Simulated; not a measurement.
Crystal: MnSe.

```
Se Mn
1.0
     0.00000    2.73429    2.73429
     2.73429    0.00000    2.73429
     2.73429    2.73429    0.00000
Se Mn
1 1
Direct
  0.50000 0.50000 0.50000
  0.00000 0.00000 0.00000
```

The cell is a database's computed one.

Base run:

* Program: an electronic-structure code
* Functional: PBEsol
* Potentials or basis: built-in PAW
* Cutoff: 420 eV (not typed: the program's choice for these potentials)
* k mesh: 8 × 8 × 8
* Occupations: fermi-dirac, width 0.05 eV
* Spin: collinear spin, ferromagnetic start
* Starting moments: [0.0, 4.0] μB

Its results: band gap on the k mesh none (metal or under the smearing width); pressure -6.2 GPa; net moment 4.69 μB per cell; site moments Se +0.10; Mn +4.26 μB.

Problem. The run is repeated on the same cell with these changes: functional from PBEsol to RPBE. What comes out?

Solution. Band gap on the k mesh none (metal or under the smearing width); pressure 0.4 GPa; net moment 4.76 μB per cell; site moments Se +0.11; Mn +4.32 μB.

RPBE binds less tightly than PBEsol, so the same cell stands under more pressure.

Caveats: a cell with one magnetic atom can't hold antiferromagnetic order, which such compounds often take; semilocal functionals often make such compounds metallic where correlation or magnetic order opens a gap, which also shifts bond lengths; the PAW data sets come from PBE, with cores solved anew for the run's functional, which leaves a small shift of forces and pressure.

Wall-clock times with 2 atoms in the input: PBEsol band structure, 4.4 s; RPBE band structure, 4.4 s. They ran on 2 threads of Arm Neoverse V2. Launch command: `dft run input.yaml --threads 2 --pin off --max-ram 5632MiB --backend cpu --events-out ev --progress --plain --runs-dir out`. This isn't a like-for-like benchmark. The hosts were shared, so the times are rough. The program was a development build.
